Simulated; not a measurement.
Input and command of a calculation (plane waves; scalar-relativistic PAW potentials unless the input names others):

```yaml
crystal:
  lattice:
    - [4.1999335287, -0.0203625247, -0.0170458821]
    - [-0.0203625247, 4.1715567106, 0.0592990083]
    - [-0.0170458821, 0.0592990083, 4.1974719229]
  atoms:
    - { symbol: Zr, position: [-0.0134294878, 0.0083038285, -0.0017819908] }
    - { symbol: Pb, position: [0.4873849798, 0.4873743991, 0.510622671] }
    - { symbol: O, position: [0.5138617131, -0.0007143648, 0.0243388057] }
    - { symbol: O, position: [0.0034817214, 0.01734652, 0.4799920454] }
    - { symbol: O, position: [0.0087010735, 0.4876896172, -0.0131715313] }
basis:
  ecutwfc: 420
kpoints:
  mp_grid: { grid: [6, 6, 6] }
hamiltonian:
  xc: pbe
scf:
  occupations: { method: methfessel_paxton, width: 0.2 }
  mixing: { preconditioner: kerker }
output:
  forces: true
  eigenvalues: true
  stress: true
```

```bash
dft run input.yaml --threads 2 --pin off --max-ram 5120MiB --backend cpu --events-out ev --progress --plain --runs-dir out
```

Abridged log:
```
Basis set: ecut = 420 eV, 1403 PW (Γ), exchange–correlation on 60×60×60 points (8 copies of the dense FFT grid, shifted against one another)
Bands: 27, of which v1, the nominal top of the filled ones, is band 22 counted from 1 (21 counted from 0)
Symmetry: 1 space group operations
k-points: 112 of 216 (time reversal used)
SCF iter   1: F=—  HF=-17797.090068 eV  |F-HF|=—  |Δ(HF+E_count)|=         —  Δρ=1.58e-3  dr2=2.65e-3  ethr=1.77e-3  ⟨swp⟩=5.7  Hψ=13602  notcnv=0
SCF iter   2: F=—  HF=-17797.089863 eV  |F-HF|=—  |Δ(HF+E_count)|=   2.05e-4  S|Δr|=    0.00e0  Δρ=9.28e-4  dr2=1.19e-3  ethr=6.02e-6  ⟨swp⟩=2.0  Hψ=4738  notcnv=0  defer=2
SCF iter   3: F=—  HF=-17797.089693 eV  |F-HF|=—  |Δ(HF+E_count)|=   1.70e-4  S|Δr|=    0.00e0  Δρ=6.63e-4  dr2=4.20e-4  ethr=2.71e-6  ⟨swp⟩=2.1  Hψ=3914  notcnv=0
automatic band count: iteration 3 solves 26 bands in place of 27: the levels show a gap, and the empty bands left out lie too high to hold charge; the band table lists the bands solved (type scf.n_extra_bands for more)
SCF iter   4: F=—  HF=-17797.089579 eV  |F-HF|=—  |Δ(HF+E_count)|=   1.14e-4  S|Δr|=    0.00e0  Δρ=1.58e-4  dr2=2.45e-5  ethr=9.54e-7  ⟨swp⟩=2.0  Hψ=4370  notcnv=0
SCF iter   5: F=—  HF=-17797.089686 eV  |F-HF|=—  |Δ(HF+E_count)|=   1.06e-4  S|Δr|=    0.00e0  Δρ=8.39e-5  dr2=5.24e-6  ethr=5.57e-8  ⟨swp⟩=2.0  Hψ=5238  notcnv=0
SCF iter   6: F=—  HF=-17797.089685 eV  |F-HF|=—  |Δ(HF+E_count)|=   3.36e-7  S|Δr|=    0.00e0  Δρ=4.25e-5  dr2=1.03e-6  ethr=1.19e-8  ⟨swp⟩=2.0  Hψ=4500  notcnv=0
SCF iter   7: F=-17797.089685 eV  HF=-17797.089685 eV  |F-HF|=1.97e-8  |Δ(HF+E_count)|=   1.77e-8  S|Δr|=    0.00e0  Δρ=7.63e-6  dr2=3.95e-8  ethr=2.27e-10  ⟨swp⟩=3.8  Hψ=13039  notcnv=0
SCF 1 converged in 7 iterations: F = -17797.089685 eV  dr2 = 3.95e-8
SCF converged after 7 iterations
Stability not checked: this state was not tested for a lower state beside it, because cold or Methfessel-Paxton smearing, or corrected tetrahedra, fill the levels in a way that the test cannot read (fill_not_monotonic; see scf.lower_state_search)
Free energy (F): -17797.089685 eV
Harris-Foulkes:  -17797.089685 eV  (|F-HF|=1.97e-8)
Internal energy: -17797.089685 eV  (E = F + TS)
E sigma→0 (E₀):  -17797.089685 eV
Fermi energy:    10.462779 eV
Step filling:    the computed levels leave a gap of 2.2934 eV = 11.5 smearing widths at the electron count; against every level under it full and every level over it empty, smearing changes F+E_penalty+E_count by +6.46e-15 meV and its σ→0 estimate by -1.03e-13 meV
--- Forces (eV/Å), atoms counted from 1 ---
  atom   1  Zr     0.75709244    -0.87179568    -0.38862802
  atom   2  Pb    -0.22365173    -0.09624103    -0.13930190
  atom   3  O     -1.08953026    -0.12143081    -0.42696627
  atom   4  O      0.29022757    -0.15248696     1.32695403
  atom   5  O      0.26592415     1.24193624    -0.37210633
--- Stress (GPa, compression-positive) ---
        1.570797       0.818196       0.556125
        0.818196       2.099740      -1.924445
        0.556125      -1.924446       0.921151
  P = ⅓ Tr σ = 1.5306 GPa (15.306 kbar)
```

Apart from outputs and empty bands, the input differs from a reference run on usual settings in scf.mixing.preconditioner: not typed → "kerker"; scf.occupations.method: "gaussian" → "methfessel_paxton"; scf.occupations.width: 0.05 → 0.2. The reference, at the same geometry (not necessarily relaxed), gave pressure 1.53 GPa, largest force 1.367 eV/Å, gap on the mesh 2.29 eV. This run converged in 7 SCF iterations (reference: 6) with an energy at zero smearing within 0.01 meV/atom of the reference's, pressure 1.53 GPa, largest force 1.367 eV/Å, gap on the mesh 2.29 eV.

It took 13 s on 2 threads of Intel(R) Xeon(R) Platinum 8259CL CPU @ 2.50GHz (Skylake/Cascade Lake) (shared host), peak memory 0.5 GiB.